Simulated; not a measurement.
VAu4:

```
CELL_PARAMETERS angstrom
-3.24553 3.24553 2.01503
3.24553 -3.24553 2.01503
3.24553 3.24553 -2.01503
ATOMIC_POSITIONS crystal
Au 0.20474 0.60342 0.80816
Au 0.79526 0.39658 0.19184
Au 0.60342 0.79526 0.39867
Au 0.39658 0.20474 0.60133
V 0.00000 0.00000 0.00000
```

The cell is a database's computed one.

Alike in all runs: program unnamed; functional PBEsol; potentials or basis built-in PAW; cutoff 420 eV (not typed: the program's choice for these potentials); k mesh 6 × 6 × 6; occupations fermi-dirac, width 0.05 eV.

Starts and where they ended:

```csv
start,free energy over the lowest (meV/atom),net moment (μB),site or absolute moments (μB),gap
"collinear spin, ferromagnetic start of up to 2 μB",0.0,1.81,Au -0.00; V +1.73,none (metal or under the smearing width)
no spin polarisation,53.1,-,-,none (metal or under the smearing width)
"collinear spin, random start of up to 0.6 μB",0.0,1.81,Au -0.00; V +1.73,none (metal or under the smearing width)
```

Allowing spin polarisation gains 53 meV/atom. A still lower state may exist.

Run times: 3 timed runs behind this (PBEsol single point; inputs of 5 atoms) took 4.5 to 16 s of wall time each, on 2 threads of Arm Neoverse V1. The hosts were shared with other jobs. The program was a development build.
